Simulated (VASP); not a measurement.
# TiO (P-6m2) in VASP: a series of runs, part 2 of 2

VASP 6.6.1.

**3. Relaxation of the atoms, PBEsol+D3(BJ) (atoms moved at random, drawn with an rms of 0.1 Å)**

Input file run.py:

```python
from ase.calculators.vasp import Vasp
from ase.optimize import LBFGS
from ase.spacegroup import crystal

atoms = crystal(
    ['Ti', 'O'],
    basis=[[0.638672, 0.351936, 0.001031], [0.980327, 0.00517, 0.474535]],
    spacegroup=1,
    setting=1,
    cellpar=[3.031, 3.031, 3.2377, 90.0, 90.0, 120.0],
    primitive_cell=True,
)
calc = Vasp(
    directory='calc',
    xc='pbesol',
    pp='PBE',
    setups='recommended',
    prec='Accurate',
    encut=520,
    ediff=1e-07,
    ismear=-5,
    sigma=0.05,
    lreal=False,
    lasph=True,
    nelm=60,
    algo='Fast',
    isif=2,
    lwave=False,
    lcharg=False,
    ivdw=12,
    maxmix=10,
    kpts=[8, 8, 6],
    gamma=True,
    nbands=33,
)
atoms.calc = calc
opt = LBFGS(atoms, trajectory='relax.traj')
converged = opt.run(fmax=0.02, steps=40)
print('converged:', converged)

print('energy (eV):', atoms.get_potential_energy())
print('free energy (eV):', atoms.get_potential_energy(force_consistent=True))
print('forces (eV/A):')
print(atoms.get_forces())
print('stress (eV/A^3, Voigt):', atoms.get_stress())
print('Fermi level (eV):', calc.get_fermi_level())
print('cell (A, degrees):', atoms.cell.cellpar())
print('volume (A^3):', atoms.get_volume())
print('scaled positions:')
print(atoms.get_scaled_positions())
```

Potentials or basis: VASP PAW PBE potentials, release 64 (Ti_sv, O).

Command:

```bash
$ python run.py
```

Run time: 14 min. Hardware: 1 thread of Intel Xeon Platinum 8488C (Sapphire Rapids), shared host; peak memory 0.25 GiB.

It converged, with:

```
Free energy                  : -18.1236 eV
Energy gained by relaxing    : 1.9 meV/atom
Ionic steps                  : 10
Pressure after relaxing      : -42.3 GPa
Largest force after relaxing : 0.008 eV/Å
Band gap on the k mesh       : none (metal or under the smearing width)
Dispersion energy per atom   : -0.285 eV
```

Forces in eV/Å, atoms in the order of the input:
```
Ti  -0.006  0.005 -0.004
O    0.006 -0.005  0.004
```

Stress tensor (GPa, compression positive):
```
-36.69   0.09   0.09
  0.09 -36.48  -0.07
  0.09  -0.07 -53.84
```

The path:
```csv
step,energy change (eV),largest force (eV/Å),pressure (GPa)
1,0.0000,0.0981,-43.29
2,-0.0003,0.0935,-43.29
3,-0.0030,0.0285,-43.19
4,-0.0031,0.0282,-43.16
5,0.0411,0.4727,-39.03
6,-0.0031,0.0283,-43.11
7,-0.0032,0.0285,-43.08
8,-0.0034,0.0315,-42.77
9,-0.0036,0.0276,-42.61
10,-0.0038,0.0083,-42.33
```

Final structure:
```
CELL_PARAMETERS angstrom
3.03100 0.00000 0.00000
-1.51550 2.62492 0.00000
0.00000 0.00000 3.23770
ATOMIC_POSITIONS crystal
Ti 0.64351 0.34421 0.01176
O 0.97549 0.01290 0.46381
```

Levels at points of the mesh, in eV from the Fermi level:
```csv
k point,band 6,band 7,band 8,band 9,band 10,band 11,band 12,band 13
"(0.00, 0.00, 0.00)",-4.77,-4.08,-4.08,-2.31,0.38,0.85,0.88,1.42
"(0.50, 0.00, 0.00)",-6.95,-5.16,-4.10,-1.72,1.05,1.31,1.50,2.06
"(0.00, 0.50, 0.00)",-6.95,-5.15,-4.10,-1.72,1.05,1.31,1.50,2.06
"(0.50, 0.50, 0.00)",-6.96,-5.17,-4.09,-1.72,1.05,1.31,1.53,2.06
"(0.00, 0.00, 0.50)",-7.52,-3.89,-3.85,0.00,0.01,0.03,1.43,1.48
"(0.50, 0.00, 0.50)",-6.28,-6.14,-4.77,-0.89,0.78,1.77,1.98,2.32
"(0.00, 0.50, 0.50)",-6.28,-6.14,-4.77,-0.89,0.78,1.77,1.98,2.32
"(0.50, 0.50, 0.50)",-6.27,-6.13,-4.76,-0.91,0.77,1.76,1.98,2.30
```

Caveat: the PAW data sets were made with another functional, which shifts forces and pressure a little; semilocal functionals often make such compounds metallic where correlation or magnetic order opens a gap, which also shifts bond lengths; pairwise dispersion overbinds metals, which lowers pressure and volume; tetrahedron occupations give inexact forces and stress in metals.

**4. Relaxation of the atoms, vdW-DF2 (atoms moved at random, drawn with an rms of 0.05 Å)**

Input file INCAR:

```
PREC = Accurate
ENCUT = 900
EDIFF = 1E-6
ISMEAR = -1
SIGMA = 0.05
LREAL = False
LASPH = False
NELM = 60
ALGO = Normal
ISIF = 2
LWAVE = False
LCHARG = False
GGA = ML
LUSE_VDW = True
AGGAC = 0.0
ZAB_VDW = -1.8867
IBRION = 2
NSW = 40
EDIFFG = -0.02
NBANDS = 33
```

Input file TiO.cif:

```cif
data_TiO
_cell_length_a 3.03100000
_cell_length_b 3.03100000
_cell_length_c 3.23770000
_cell_angle_alpha 90.00000000
_cell_angle_beta 90.00000000
_cell_angle_gamma 120.00000000
_space_group_name_H-M_alt 'P1'
_space_group_name_Hall 'P 1'
_space_group_IT_number 1
loop_
_space_group_symop_operation_xyz
'x,y,z'
loop_
_atom_site_label
_atom_site_type_symbol
_atom_site_symmetry_multiplicity
_atom_site_Wyckoff_symbol
_atom_site_fract_x
_atom_site_fract_y
_atom_site_fract_z
_atom_site_occupancy
Ti1 Ti 1 a 0.6707080000 0.3531750000 0.9923750000 1
O1 O 1 a 0.0021350000 0.9960520000 0.4996580000 1
```

Input file KPOINTS:

```
Automatic mesh
0
Gamma
  7 7 5
```

Input file POSCAR:

```
Ti O 
 1.0000000000000000
     3.0310000000000001    0.0000000000000000    0.0000000000000000
    -1.5154999999999994    2.6249229988706340    0.0000000000000000
     0.0000000000000000    0.0000000000000000    3.2376999999999998
 Ti  O  
   1   1
Cartesian
  1.4976792355000001  0.9270571801261360  3.2130125375000000
 -1.5030456209999994  2.6145598028710930  1.6177427065999996
```

Potentials or basis: VASP PAW PBE potentials, release 64 (Ti_sv, O_h).

Command:

```bash
$ ase convert -i cif -o vasp TiO.cif POSCAR
$ cat potpaw_PBE.64/Ti_sv/POTCAR potpaw_PBE.64/O_h/POTCAR > POTCAR
$ mpirun -np 1 vasp_std > vasp.out
```

OUTCAR:

```text
PREC = Accurate
   ENCUT = 900
   EDIFF = 1E-6
   ISMEAR = -1
   LREAL = False
   LASPH = False
   NELM = 60
   ISIF = 2
   GGA = ML
   IBRION = 2
   NSW = 40
   EDIFFG = -0.02

 ion  position               nearest neighbor table
   1  0.671  0.353  0.992-
   2  0.002  0.996  0.500-

  LATTYP: Found a hexagonal cell.
 ALAT       =     3.0310000000
 C/A-ratio  =     1.0681953151

  Lattice vectors:

 A1 = (   3.0310000000,   0.0000000000,   0.0000000000)
 A2 = (  -1.5155000000,   2.6249229989,   0.0000000000)
 A3 = (   0.0000000000,   0.0000000000,   3.2377000000)

Analysis of symmetry for initial positions (statically):
=====================================================================
 Subroutine PRICEL returns:
 Original cell was already a primitive cell.

 Routine SETGRP: Setting up the symmetry group for a
 hexagonal supercell.
[... 169 lines left out ...]
  free energy    TOTEN  =       -12.15638467 eV

  energy without entropy =      -12.15582859  energy(sigma->0) =      -12.15610663

------------------------ aborting loop because EDIFF is reached ----------------------------------------

  FORCE on cell =-STRESS in cart. coord.  units (eV):
  Direction    XX          YY          ZZ          XY          YZ          ZX
  --------------------------------------------------------------------------------------
  -------------------------------------------------------------------------------------
  Total       -3.3024513     -3.7467405     -6.6457354     -0.1289797     -0.0230296      0.0092690
  in kB     -205.4035235   -233.0371092   -413.3467424     -8.0221853     -1.4323813      0.5765044
  external PRESSURE =    -283.9291250 kB  Pullay stress =       0.0000000 kB
[... 101 lines left out ...]
--------------------------------------- Ionic step        4  -------------------------------------------

 number of electron      18.0000002 magnetization

 Free energy of the ion-electron system (eV)
  ---------------------------------------------------
  ext. energy  EPLUGINS =         0.00000000
  ---------------------------------------------------
  free energy    TOTEN  =       -12.16123321 eV

  energy without entropy =      -12.16051922  energy(sigma->0) =      -12.16087622

 E-fermi :   7.7057     XC(G=0): -11.0848

 val. band max:        7.5741610556   @ k =   0.0000   0.0000   0.4000
 cond. band min:       7.8566280250   @ k =   0.0000   0.0000   0.4000
 fundamental gap:      0.2824669693
 Fermi energy:         7.7057236599

 k-point     1 :       0.0000    0.0000    0.0000
  band No.  band energies     occupation
      1     -50.3303      2.00000
      2     -26.5947      2.00000
      3     -26.3069      2.00000
      4     -26.3069      2.00000
      5     -11.6915      2.00000
      6       3.4546      2.00000
[... 565 lines left out ...]
     20      27.1523      0.00000
     21      28.8241      0.00000

 [... further k-points ...]

 [bands above 21 left out]

------------------------ aborting loop because EDIFF is reached ----------------------------------------

  FORCE on cell =-STRESS in cart. coord.  units (eV):
  Direction    XX          YY          ZZ          XY          YZ          ZX
  --------------------------------------------------------------------------------------
  -------------------------------------------------------------------------------------
  Total       -3.5557880     -3.5558232     -6.6895312      0.0029167     -0.0000384     -0.0001551
  in kB     -221.1603799   -221.1625718   -416.0707215      0.1814092     -0.0023876     -0.0096490
  external PRESSURE =    -286.1312244 kB  Pullay stress =       0.0000000 kB
[... 21 lines left out ...]
  energy  without entropy=      -12.1605192221  energy(sigma->0) =      -12.16087622

Total vdW correction in eV:      3.0254739

 reached required accuracy - stopping structural energy minimisation
```

Wall time 7.1 min (1 thread of Intel Xeon Platinum 8488C (Sapphire Rapids), shared host); peak memory 0.51 GiB.

The run converged, but some of its settings lie outside the range that counts as converged (typed here: LASPH = no; k = 7 × 7 × 5; NBANDS = 33), so its numbers aren't taken as properties of the crystal.

Results:

| Quantity | Value |
| --- | --- |
| Free energy | -12.1612 eV |
| Energy gained by relaxing | 2.4 meV/atom |
| Ionic steps | 4 |
| Pressure after relaxing | -28.6 GPa |
| Largest force after relaxing | 0.011 eV/Å |
| Band gap on the k mesh | 0.28 eV, direct |

Caveat: the cutoff is under 1.25 times the usual one of these potentials, so pressure, stress and relaxed cells hold a basis-set (Pulay) error; the PAW data sets were made with another functional, which shifts forces and pressure a little; an odd mesh through Γ misses points on the zone boundary, where band edges often lie.
